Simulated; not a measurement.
## YSi7O16: frames of a relaxation, Y_Si, charge +0, atoms relaxed at the host's cell

All numbers are calculated (PBE, collinear spin, no spin-orbit coupling; PAW set soft_2, 420 eV, k-mesh 2×2×2 shifted by half a step), not measured.

Positions in Å and forces in eV/Å; free energies count from the last frame.

```
24
Lattice="-5.026 5.026 0.000 5.026 5.026 0.000 0.000 0.000 -7.372" Properties=species:S:1:pos:R:3:forces:R:3 pbc="T T T" step=1 dE=15.217eV
Y    -2.513    2.513   -3.686    0.000    0.000    0.000
Si   -5.026    5.026    0.000    0.000    0.000    0.197
Si   -2.513    7.539   -3.686    0.000    0.000    0.000
Si    0.000    5.026    0.000    0.000    0.000   -0.197
Si   -2.513    5.026   -1.843    0.271    0.256    0.485
Si    0.000    2.513   -5.529    0.256   -0.271   -0.485
Si    2.513    5.026   -1.843   -0.271   -0.256    0.485
Si    0.000    7.539   -5.529   -0.256    0.271   -0.485
O    -2.048    3.770   -2.764    5.650   15.861   12.187
O     0.465    1.257   -6.450    0.242   -0.160   -0.299
O     2.978    3.770   -2.764    0.055   -0.077   -0.081
O     0.465    6.283   -6.450    0.054   -0.040    0.044
O    -1.257    5.491   -0.921    0.160    0.242    0.299
O     1.257    2.978   -4.607    0.077    0.055    0.081
O     3.770    5.491   -0.921    0.040    0.054   -0.044
O     1.257    8.004   -4.607  -15.861    5.650  -12.187
O    -3.770    4.561   -0.921   -0.040   -0.054   -0.044
O    -1.257    2.048   -4.607   15.861   -5.650  -12.187
O     1.257    4.561   -0.921   -0.160   -0.242    0.299
O    -1.257    7.075   -4.607   -0.077   -0.055    0.081
O    -2.978    6.283   -2.764   -0.055    0.077   -0.081
O    -0.465    3.770   -6.450   -0.054    0.040    0.044
O     2.048    6.283   -2.764   -5.650  -15.861   12.187
O    -0.465    8.796   -6.450   -0.242    0.160   -0.299
```

```
24
Lattice="-5.026 5.026 0.000 5.026 5.026 0.000 0.000 0.000 -7.372" Properties=species:S:1:pos:R:3:forces:R:3 pbc="T T T" step=4 dE=0.612eV
Y    -2.513    2.513   -3.686    0.000    0.000    0.000
Si   -5.026    5.026   -0.182    0.000    0.000    0.251
Si   -2.513    7.539   -3.686    0.000    0.000    0.000
Si    0.000    5.026    0.182    0.000    0.000   -0.251
Si   -2.388    5.140   -1.738    0.074    0.012   -0.023
Si    0.113    2.388   -5.634    0.012   -0.074    0.023
Si    2.388    4.913   -1.738   -0.074   -0.012   -0.023
Si   -0.113    7.665   -5.634   -0.012    0.074    0.023
O    -1.626    4.041   -2.610    0.220   -0.046    0.009
O     0.598    1.251   -6.695    0.224    0.199   -0.306
O     2.935    3.735   -2.717    0.044   -0.020    0.164
O     0.508    6.318   -6.338    0.153    0.027    0.172
O    -1.251    5.624   -0.677   -0.199    0.224    0.306
O     1.291    2.935   -4.654    0.020    0.044   -0.164
O     3.735    5.534   -1.034   -0.027    0.153   -0.172
O     0.986    8.427   -4.761    0.046    0.220   -0.009
O    -3.735    4.518   -1.034    0.027   -0.153   -0.172
O    -0.986    1.626   -4.761   -0.046   -0.220   -0.009
O     1.251    4.428   -0.677    0.199   -0.224    0.306
O    -1.291    7.117   -4.654   -0.020   -0.044   -0.164
O    -2.935    6.318   -2.717   -0.044    0.020    0.164
O    -0.508    3.735   -6.338   -0.153   -0.027    0.172
O     1.626    6.012   -2.610   -0.220    0.046    0.009
O    -0.598    8.802   -6.695   -0.224   -0.199   -0.306
```

```
24
Lattice="-5.026 5.026 0.000 5.026 5.026 0.000 0.000 0.000 -7.372" Properties=species:S:1:pos:R:3:forces:R:3 pbc="T T T" step=11 dE=0.000eV
Y    -2.513    2.513   -3.686    0.000    0.000    0.000
Si   -5.026    5.026   -0.574    0.000    0.000   -0.017
Si   -2.513    7.539   -3.686    0.000    0.000    0.000
Si    0.000    5.026    0.574    0.000    0.000    0.017
Si   -2.093    5.091   -1.716   -0.010    0.006    0.008
Si    0.065    2.093   -5.655    0.006    0.010   -0.008
Si    2.093    4.961   -1.716    0.010   -0.006    0.008
Si   -0.065    7.960   -5.655   -0.006   -0.010   -0.008
O    -1.417    3.828   -2.441    0.003    0.005    0.002
O     0.336    1.343   -7.078    0.001    0.012    0.017
O     1.940    3.668   -2.703    0.006   -0.021   -0.010
O     0.243    6.353   -5.874    0.004   -0.010   -0.002
O    -1.343    5.362   -0.293   -0.012    0.001   -0.017
O     1.358    1.940   -4.669    0.021    0.006    0.010
O     3.700    5.269   -1.497    0.010    0.004    0.002
O     1.198    8.636   -4.931   -0.005    0.003   -0.002
O    -3.700    4.784   -1.497   -0.010   -0.004    0.002
O    -1.198    1.417   -4.931    0.005   -0.003   -0.002
O     1.343    4.690   -0.293    0.012   -0.001   -0.017
O    -1.358    8.112   -4.669   -0.021   -0.006    0.010
O    -1.940    6.384   -2.703   -0.006    0.021   -0.010
O    -0.243    3.700   -5.874   -0.004    0.010   -0.002
O     1.417    6.224   -2.441   -0.003   -0.005    0.002
O    -0.336    8.710   -7.078   -0.001   -0.012    0.017
```

Caveats: a carrier lies in a band of the host or at its edge, so the energy may hold band filling.

Time and hardware: 5 timed runs behind this took 1.7 to 28 s of wall time each (median 7.1 s), on 8 threads of Arm Neoverse V2. For example: PBE single point (24 atoms), 1.7 s; PBE cell relaxation (6 atoms), 7.1 s; PBE relaxation (24 atoms), 20 s; PBE phonon run, 28 s. Launch command: `dft run input.yaml --threads 8 --pin off --max-ram 16384MiB --backend cpu --events-out ev --progress --plain --runs-dir out`. Each time covers all that its run computed. The machines were shared with other jobs. The program was a development build.
